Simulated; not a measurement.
Clean, relaxed (110) surface of Sn, space group I4/mmm (No. 139) (top face towards +c; atoms held fixed, by place in the list: 1, 2):

```xyz
4
Lattice="3.4135 0.0000 0.0000 0.3483 3.3957 0.0000 0.0000 0.0000 23.8617" Properties=species:S:1:pos:R:3 pbc="T T T"
Sn    1.8809    1.6978    8.5000
Sn    0.0000    0.0000   10.7872
Sn    1.8809    1.6978   13.2194
Sn    0.0000    0.0000   15.3723
```

Computed with DFT PBEsol, scalar-relativistic, plane waves, PAW. Plane waves to 420 eV, a k mesh through Γ of 9×9×1 on the computed 4-atom cell and Gaussian smearing (0.10 eV); no spin polarisation. The cell repeats along c with a dipole correction in the vacuum.

Pt (atom) is adsorbed on the top face, one adsorbate per 11.6 Å², and relaxed from 3 starting sites (fractions of a and b). E_ads counts from the clean slab and the free adsorbate (spin-polarised where it has unpaired electrons); negative means bound. Heights count from the highest slab atom after relaxation. Δφ is the top face's. Δp counts per cell along +c. Bonded neighbours lie within 1.25 times the sum of covalent radii (1.35 for H) and, on that scale, within 12 % of the closest. With the adsorbate the cell is lengthened along c to keep the vacuum.

```json
{"start": "top (Sn) at (0.00, 0.00)", "ends at": "(0.00, 0.00), 1 bonded neighbour (Sn)", "E_ads (eV)": "-4.23", "height (Å)": "2.45", "shortest contact": "Pt–Sn 2.45 Å", "Δφ (eV)": "+0.67", "Δp (e·Å)": "-0.049"}
{"start": "hollow (Sn-Sn-Sn) at (0.33, 0.33)", "ends at": "(0.50, 0.50), 4 bonded neighbours (Sn)", "E_ads (eV)": "-6.13", "height (Å)": "1.16", "shortest contact": "Pt–Sn 2.56 Å", "Δφ (eV)": "+0.72", "Δp (e·Å)": "-0.056"}
{"start": "bridge (Sn-Sn) at (0.00, 0.50)", "ends at": "(0.00, 0.50), 2 bonded neighbours (Sn)", "E_ads (eV)": "-5.15", "height (Å)": "1.86", "shortest contact": "Pt–Sn 2.52 Å", "Δφ (eV)": "+0.52", "Δp (e·Å)": "-0.042"}
```

Among the sites tried, the lowest end comes from the hollow (Sn-Sn-Sn) at (0.33, 0.33) start; other sites may lie lower.

Each end is the local minimum or symmetric point that its start leads to. The slab is only 6.9 Å thick, so the energies aren't converged with thickness.

For at least one of the starts the bottom face's work function also shifts by over 0.1 eV: the slab is too thin to screen the adsorbate, so the work functions aren't converged with thickness.

The adsorbed runs have no spin polarisation, so weakly bound open-shell ends lie too high.

The reference crystal is a form of Sn, which isn't its usual structure.

Wall times, where recorded: PBEsol cell relaxation, 20 s on one thread; PBEsol relaxation (4 runs, 4 to 5 atoms), 35 s to 5 min each on 1 to 2 threads; PBEsol single point, 7.2 min on one thread. They ran on Intel Xeon Platinum 8259CL (Skylake/Cascade Lake) or Intel Xeon Platinum 8488C (Sapphire Rapids), where recorded. The times give a sense of scale, and aren't a controlled comparison. Some hosts were shared with other jobs. The program was a development build.
